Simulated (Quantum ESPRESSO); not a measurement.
# VO2 (C2/m) in Quantum ESPRESSO: equation of state

Aim: energy against volume of VO2 in PBE, for its equilibrium volume and stiffness.

Program: Quantum ESPRESSO 7.5. These are calculated values, not measurements. Logs are shortened: lines on timing, memory, paths and dates and some standing lists are left out, and cuts for length are marked.

### Step 1. The crystal as given

The structure is monoclinic, space group C2/m (No. 12). Conventional cell: a = 5.024 Å, b = 3.067 Å, c = 5.048 Å, α = 90.00°, β = 107.92°, γ = 90.00°. Around V (site symmetry 2/m) lie 6 O at 1.89 to 2.02 Å. Around O (site symmetry m) lie 3 V at 1.89 to 2.02 Å.

The cell comes from a database or a generator and needn't be the stable form of this composition.

### Step 2. Single point, PBE, collinear spin, ferromagnetic start, 11.60 Å³/atom

The input, pw.in:

```
&CONTROL
  calculation = 'scf'
  prefix = 'pwscf'
  outdir = './tmp'
  pseudo_dir = './pseudo'
  tprnfor = .true.
  tstress = .true.
  disk_io = 'nowf'
/
&SYSTEM
  ibrav = 0
  nat = 3
  ntyp = 2
  ecutwfc = 55
  ecutrho = 440
  nbnd = 22
  occupations = 'smearing'
  smearing = 'fd'
  degauss = 0.00367493
  nspin = 2
  starting_magnetization(1) = 0.1538
  starting_magnetization(2) = 0
/
&ELECTRONS
  conv_thr = 6d-10
  electron_maxstep = 120
  mixing_beta = 0.3
/
ATOMIC_SPECIES
V     50.9415 v_pbe_v1.4.uspp.F.UPF
O     15.9990 O.pbe-n-kjpaw_psl.0.1.UPF
CELL_PARAMETERS angstrom
   2.4607937741   -1.5022903176    0.0000000000
   2.4607937741    1.5022903176    0.0000000000
  -1.5212071049    0.0000000000    4.7051764054
ATOMIC_POSITIONS crystal
V      0.0000000000    0.0000000000    0.0000000000
O      0.2616710000    0.2616710000    0.7989200000
O      0.7383290000    0.7383290000    0.2010800000
K_POINTS automatic
10 10 6 0 0 0
```

Potentials or basis: SSSP 1.3 efficiency PBE.

Launch:

```sh
OMP_NUM_THREADS=1 mpirun -n 2 pw.x -nk 2 -in pw.in > pw.out
```

pw.out:

```text
This program is part of the open-source Quantum ESPRESSO suite
     for quantum simulation of materials; please cite
         "P. Giannozzi et al., J. Phys.:Condens. Matter 21 395502 (2009);
         "P. Giannozzi et al., J. Phys.:Condens. Matter 29 465901 (2017);
         "P. Giannozzi et al., J. Chem. Phys. 152 154105 (2020);
     in publications or presentations arising from this work. More details at

     file O.pbe-n-kjpaw_psl.0.1.UPF: wavefunction(s)  2P renormalized
     Message from routine setup:
     using ibrav=0 with symmetry is DISCOURAGED, use correct ibrav instead

     K-points division:     npool     =       2
     Subspace diagonalization in iterative solution of the eigenvalue problem:
     a serial algorithm will be used

     G-vector sticks info
     --------------------
     sticks:   dense  smooth     PW     G-vecs:    dense   smooth      PW
     Sum         925     457    155                36569    12925    2435

     Using Slab Decomposition

     bravais-lattice index     =            0
     lattice parameter (alat)  =       5.4483  a.u.
     unit-cell volume          =     234.7641 (a.u.)^3
     number of atoms/cell      =            3
     number of atomic types    =            2
     number of electrons       =        25.00
     number of Kohn-Sham states=           22
     kinetic-energy cutoff     =      55.0000  Ry
     charge density cutoff     =     440.0000  Ry
     scf convergence threshold =      6.0E-10
     mixing beta               =       0.3000
     number of iterations used =            8  plain     mixing
     Exchange-correlation= SLA  PW   PBX  PBC
                           (   1   4   3   4   0   0   0)

     celldm(1)=   5.448308  celldm(2)=   0.000000  celldm(3)=   0.000000
     celldm(4)=   0.000000  celldm(5)=   0.000000  celldm(6)=   0.000000

     crystal axes: (cart. coord. in units of alat)
               a(1) = (   0.853518  -0.521064   0.000000 )
               a(2) = (   0.853518   0.521064   0.000000 )
               a(3) = (  -0.527625   0.000000   1.631974 )

     reciprocal axes: (cart. coord. in units 2 pi/alat)
               b(1) = (  0.585811 -0.959575  0.189396 )
               b(2) = (  0.585811  0.959575  0.189396 )
               b(3) = ( -0.000000  0.000000  0.612755 )

     PseudoPot. # 1 for V  read from file:
     v_pbe_v1.4.uspp.F.UPF
     Pseudo is Ultrasoft + core correction, Zval = 13.0
     Generated by new atomic code, or converted to UPF format
     Using radial grid of  853 points,  6 beta functions with:
                l(1) =   0
                l(2) =   0
                l(3) =   1
                l(4) =   1
                l(5) =   2
                l(6) =   2
     Q(r) pseudized with  8 coefficients,  rinner =    1.100   1.100   1.100
                                                       1.100   1.100

     PseudoPot. # 2 for O  read from file:
     O.pbe-n-kjpaw_psl.0.1.UPF
     Pseudo is Projector augmented-wave + core cor, Zval =  6.0
     Generated using "atomic" code by A. Dal Corso  v.5.0.99 svn rev. 10869
     Shape of augmentation charge: BESSEL
     Using radial grid of 1095 points,  4 beta functions with:
                l(1) =   0
                l(2) =   0
                l(3) =   1
                l(4) =   1
     Q(r) pseudized with 0 coefficients

     atomic species   valence    mass     pseudopotential
     V                13.00    50.94150     V ( 1.00)
     O                 6.00    15.99900     O ( 1.00)

     Starting magnetic structure
     atomic species   magnetization
     V               0.154
     O               0.000

      4 Sym. Ops., with inversion, found

   Cartesian axes

     site n.     atom                  positions (alat units)
         1        V      tau(   1) = (   0.0000000   0.0000000   0.0000000  )
         2        O      tau(   2) = (   0.0251512   0.0000000   1.3038164  )
         3        O      tau(   3) = (   1.1542587   0.0000000   0.3281573  )

     number of k points=   172  Fermi-Dirac smearing, width (Ry)=  0.0037

     Number of k-points >= 100: set verbosity='high' to print them.

     Dense  grid:    36569 G-vectors     FFT dimensions: (  40,  40,  64)

     Smooth grid:    12925 G-vectors     FFT dimensions: (  25,  25,  45)

     Check: negative core charge=   -0.000005
     Generating pointlists ...
     new r_m :   0.2652 (alat units)  1.4447 (a.u.) for type    1
     new r_m :   0.2652 (alat units)  1.4447 (a.u.) for type    2

     Initial potential from superposition of free atoms

     starting charge      24.9988, renormalised to      25.0000

     negative rho (up, down):  2.921E-04 2.134E-04
     Starting wfcs are   18 randomized atomic wfcs +    4 random wfcs
     Checking if some PAW data can be deallocated...

     Self-consistent Calculation

     iteration #  1     ecut=    55.00 Ry     beta= 0.30
     Davidson diagonalization with overlap
     ethr =  1.00E-02,  avg # of iterations =  5.8

     negative rho (up, down):  3.039E-04 4.314E-04

     total energy              =    -228.25757044 Ry
     estimated scf accuracy    <       1.33106820 Ry

     total magnetization       =     1.00 Bohr mag/cell
     absolute magnetization    =     1.07 Bohr mag/cell

     iteration #  2     ecut=    55.00 Ry     beta= 0.30
     Davidson diagonalization with overlap
     ethr =  5.32E-03,  avg # of iterations =  1.6

     negative rho (up, down):  2.500E-04 4.568E-04

     total energy              =    -228.44978741 Ry
     estimated scf accuracy    <       0.79931968 Ry

     total magnetization       =     1.00 Bohr mag/cell
     absolute magnetization    =     1.58 Bohr mag/cell

     iteration #  3     ecut=    55.00 Ry     beta= 0.30
     Davidson diagonalization with overlap
     ethr =  3.20E-03,  avg # of iterations =  1.0

     negative rho (up, down):  2.247E-04 9.202E-04

     total energy              =    -228.58658243 Ry
     estimated scf accuracy    <       0.08332321 Ry

     total magnetization       =     1.00 Bohr mag/cell
     absolute magnetization    =     1.20 Bohr mag/cell

     iteration #  4     ecut=    55.00 Ry     beta= 0.30
     Davidson diagonalization with overlap
     ethr =  3.33E-04,  avg # of iterations =  1.1

     negative rho (up, down):  1.878E-04 1.397E-03

     total energy              =    -228.59942452 Ry
     estimated scf accuracy    <       0.00881429 Ry

     total magnetization       =     1.00 Bohr mag/cell
     absolute magnetization    =     1.24 Bohr mag/cell

     iteration #  5     ecut=    55.00 Ry     beta= 0.30
     Davidson diagonalization with overlap
     ethr =  3.53E-05,  avg # of iterations =  1.6

     negative rho (up, down):  1.783E-04 1.528E-03

     total energy              =    -228.60068678 Ry
     estimated scf accuracy    <       0.00078082 Ry

     total magnetization       =     1.00 Bohr mag/cell
     absolute magnetization    =     1.19 Bohr mag/cell

     iteration #  6     ecut=    55.00 Ry     beta= 0.30
     Davidson diagonalization with overlap
     ethr =  3.12E-06,  avg # of iterations =  3.2

     negative rho (up, down):  1.784E-04 1.534E-03

     total energy              =    -228.60084167 Ry
     estimated scf accuracy    <       0.00017168 Ry

     total magnetization       =     1.00 Bohr mag/cell
     absolute magnetization    =     1.17 Bohr mag/cell

     iteration #  7     ecut=    55.00 Ry     beta= 0.30
     Davidson diagonalization with overlap
     ethr =  6.87E-07,  avg # of iterations =  1.1

     negative rho (up, down):  1.814E-04 1.507E-03

     total energy              =    -228.60089610 Ry
     estimated scf accuracy    <       0.00005975 Ry

     total magnetization       =     1.00 Bohr mag/cell
     absolute magnetization    =     1.16 Bohr mag/cell

     iteration #  8     ecut=    55.00 Ry     beta= 0.30
     Davidson diagonalization with overlap
     ethr =  2.39E-07,  avg # of iterations =  2.0

     negative rho (up, down):  1.817E-04 1.502E-03

     total energy              =    -228.60091914 Ry
     estimated scf accuracy    <       0.00001423 Ry

     total magnetization       =     1.00 Bohr mag/cell
     absolute magnetization    =     1.15 Bohr mag/cell

     iteration #  9     ecut=    55.00 Ry     beta= 0.30
     Davidson diagonalization with overlap
     ethr =  5.69E-08,  avg # of iterations =  1.5

     negative rho (up, down):  1.824E-04 1.498E-03

     total energy              =    -228.60092269 Ry
     estimated scf accuracy    <       0.00001175 Ry

     total magnetization       =     1.00 Bohr mag/cell
     absolute magnetization    =     1.15 Bohr mag/cell

     iteration # 10     ecut=    55.00 Ry     beta= 0.30
     Davidson diagonalization with overlap
     ethr =  4.70E-08,  avg # of iterations =  1.4

     negative rho (up, down):  1.824E-04 1.496E-03

     total energy              =    -228.60092561 Ry
     estimated scf accuracy    <       0.00000118 Ry

     total magnetization       =     1.00 Bohr mag/cell
     absolute magnetization    =     1.15 Bohr mag/cell

     iteration # 11     ecut=    55.00 Ry     beta= 0.30
     Davidson diagonalization with overlap
     ethr =  4.72E-09,  avg # of iterations =  2.0

     negative rho (up, down):  1.824E-04 1.496E-03

     total energy              =    -228.60092594 Ry
     estimated scf accuracy    <       0.00000026 Ry

     total magnetization       =     1.00 Bohr mag/cell
     absolute magnetization    =     1.15 Bohr mag/cell

     iteration # 12     ecut=    55.00 Ry     beta= 0.30
     Davidson diagonalization with overlap
     ethr =  1.05E-09,  avg # of iterations =  1.0

     negative rho (up, down):  1.823E-04 1.497E-03

     total energy              =    -228.60092599 Ry
     estimated scf accuracy    <       0.00000003 Ry

     total magnetization       =     1.00 Bohr mag/cell
     absolute magnetization    =     1.15 Bohr mag/cell

     iteration # 13     ecut=    55.00 Ry     beta= 0.30
     Davidson diagonalization with overlap
     ethr =  1.27E-10,  avg # of iterations =  2.0

     negative rho (up, down):  1.823E-04 1.497E-03

     total energy              =    -228.60092600 Ry
     estimated scf accuracy    <          2.2E-09 Ry

     total magnetization       =     1.00 Bohr mag/cell
     absolute magnetization    =     1.15 Bohr mag/cell

     iteration # 14     ecut=    55.00 Ry     beta= 0.30
     Davidson diagonalization with overlap
     ethr =  8.67E-12,  avg # of iterations =  2.0

     negative rho (up, down):  1.823E-04 1.497E-03

     Magnetic moment per site  (integrated on atomic sphere of radius R)
     atom   1 (R=0.265)  charge=  9.3500  magn=  0.7930
     atom   2 (R=0.265)  charge=  5.1446  magn= -0.0328
     atom   3 (R=0.265)  charge=  5.1446  magn= -0.0328

     End of self-consistent calculation

     Number of k-points >= 100: set verbosity='high' to print the bands.

     the Fermi energy is     8.4418 ev

!    total energy              =    -228.60092601 Ry
     estimated scf accuracy    <          4.7E-10 Ry
     smearing contrib. (-TS)   =      -0.00119007 Ry
     internal energy E=F+TS    =    -228.59973594 Ry

     The total energy is F=E-TS. E is the sum of the following terms:
     one-electron contribution =    -130.53528944 Ry
     hartree contribution      =      75.51359529 Ry
     xc contribution           =     -34.44390576 Ry
     ewald contribution        =    -120.09304216 Ry
     one-center paw contrib.   =     -19.04109387 Ry

     total magnetization       =     1.00 Bohr mag/cell
     absolute magnetization    =     1.15 Bohr mag/cell

     convergence has been achieved in  14 iterations

     negative rho (up, down):  1.823E-04 1.497E-03

     Forces acting on atoms (cartesian axes, Ry/au):

     atom    1 type  1   force =     0.00000000    0.00000000    0.00000000
     atom    2 type  2   force =     0.01881876   -0.00000000   -0.01686508
     atom    3 type  2   force =    -0.01881876   -0.00000000    0.01686508

     Total force =     0.035737     Total SCF correction =     0.000016

     Computing stress (Cartesian axis) and pressure

     negative rho (up, down):  1.823E-04 1.497E-03
          total   stress  (Ry/bohr**3)                   (kbar)     P=       35.66
   0.00048303  -0.00000000  -0.00028156           71.06       -0.00      -41.42
  -0.00000000  -0.00009177  -0.00000000           -0.00      -13.50       -0.00
  -0.00028156  -0.00000000   0.00033601          -41.42       -0.00       49.43

=------------------------------------------------------------------------------=
   JOB DONE.
=------------------------------------------------------------------------------=
```

Run time: 3.1 min. Hardware: 2 MPI ranks of Arm Neoverse N1, shared host; peak memory 0.46 GiB.

What came out:

```yaml
Free_energy: -3110.2740 eV
Pressure: 3.6 GPa
Largest_force: 0.650 eV/Å
Band_gap_on_the_k_mesh: none (metal or under the smearing width)
Net_moment: 1.00 μB per cell
Absolute_moment: 1.15 μB per cell
Site_moments: V +0.79; O -0.03 μB
Valence_electrons_inside_the_program's_atomic_spheres: V 9.35; O 5.14
```

Caveat: semilocal functionals often make such compounds metallic where correlation or magnetic order opens a gap, which also shifts bond lengths.

### Step 3. Single point, PBE, collinear spin, ferromagnetic start, 11.84 Å³/atom

pw.in: that of step 2 with these lines changed.

```diff
@@ -32,5 +32,5 @@
 CELL_PARAMETERS angstrom
-   2.4607937741   -1.5022903176    0.0000000000
-   2.4607937741    1.5022903176    0.0000000000
-  -1.5212071049    0.0000000000    4.7051764054
+   2.4781238786   -1.5128701754    0.0000000000
+   2.4781238786    1.5128701754    0.0000000000
+  -1.5319201840    0.0000000000    4.7383125422
 ATOMIC_POSITIONS crystal
```

Potentials or basis: SSSP 1.3 efficiency PBE.

Launch:

```sh
OMP_NUM_THREADS=1 mpirun -n 2 pw.x -nk 2 -in pw.in > pw.out
```

Run time: 3.3 min. Hardware: 2 MPI ranks of Arm Neoverse N1, shared host; peak memory 0.46 GiB.

It converged, with:

```yaml
Free_energy: -3110.2818 eV
Pressure: -0.6 GPa
Largest_force: 0.406 eV/Å
Band_gap_on_the_k_mesh: none (metal or under the smearing width)
Net_moment: 1.00 μB per cell
Absolute_moment: 1.16 μB per cell
Site_moments: V +0.80; O -0.04 μB
Valence_electrons_inside_the_program's_atomic_spheres: V 9.38; O 5.17
```

Caveat: semilocal functionals often make such compounds metallic where correlation or magnetic order opens a gap, which also shifts bond lengths.

### Step 4. Single point, PBE, collinear spin, ferromagnetic start, 12.09 Å³/atom

pw.in: that of step 3 with these lines changed.

```diff
@@ -32,5 +32,5 @@
 CELL_PARAMETERS angstrom
-   2.4781238786   -1.5128701754    0.0000000000
-   2.4781238786    1.5128701754    0.0000000000
-  -1.5319201840    0.0000000000    4.7383125422
+   2.4952149282   -1.5233040926    0.0000000000
+   2.4952149282    1.5233040926    0.0000000000
+  -1.5424854846    0.0000000000    4.7709915924
 ATOMIC_POSITIONS crystal
```

Launch:

```sh
OMP_NUM_THREADS=1 mpirun -n 2 pw.x -nk 2 -in pw.in > pw.out
```

Run time: 4.4 min. Hardware: 2 MPI ranks of Arm Neoverse N1, shared host; peak memory 0.48 GiB.

Results (log left out):

| Item | Value |
| --- | --- |
| Free energy | -3110.2713 eV |
| Pressure | -4.3 GPa |
| Largest force | 0.361 eV/Å |
| Band gap on the k mesh | none (metal or under the smearing width) |
| Net moment | 1.00 μB per cell |
| Absolute moment | 1.18 μB per cell |
| Site moments | V +0.82; O -0.04 μB |
| Valence electrons inside the program's atomic spheres | V 9.41; O 5.19 |

Caveat: semilocal functionals often make such compounds metallic where correlation or magnetic order opens a gap, which also shifts bond lengths.

### Step 5. Single point, PBE, collinear spin, ferromagnetic start, 12.34 Å³/atom

pw.in: that of step 4 with these lines changed.

```diff
@@ -32,5 +32,5 @@
 CELL_PARAMETERS angstrom
-   2.4952149282   -1.5233040926    0.0000000000
-   2.4952149282    1.5233040926    0.0000000000
-  -1.5424854846    0.0000000000    4.7709915924
+   2.5120750000   -1.5335970000    0.0000000000
+   2.5120750000    1.5335970000    0.0000000000
+  -1.5529080000    0.0000000000    4.8032290000
 ATOMIC_POSITIONS crystal
```

Launch:

```sh
OMP_NUM_THREADS=1 mpirun -n 2 pw.x -nk 2 -in pw.in > pw.out
```

It took 4.1 min on 2 MPI ranks of Arm Neoverse N1, shared host; peak memory 0.48 GiB.

The run converged. Its results:

```yaml
Free_energy: -3110.2446 eV
Pressure: -7.6 GPa
Largest_force: 0.520 eV/Å
Band_gap_on_the_k_mesh: none (metal or under the smearing width)
Net_moment: 1.00 μB per cell
Absolute_moment: 1.20 μB per cell
Site_moments: V +0.83; O -0.04 μB
Valence_electrons_inside_the_program's_atomic_spheres: V 9.44; O 5.21
```

Caveat: semilocal functionals often make such compounds metallic where correlation or magnetic order opens a gap, which also shifts bond lengths.

[end of part 1 of 2]
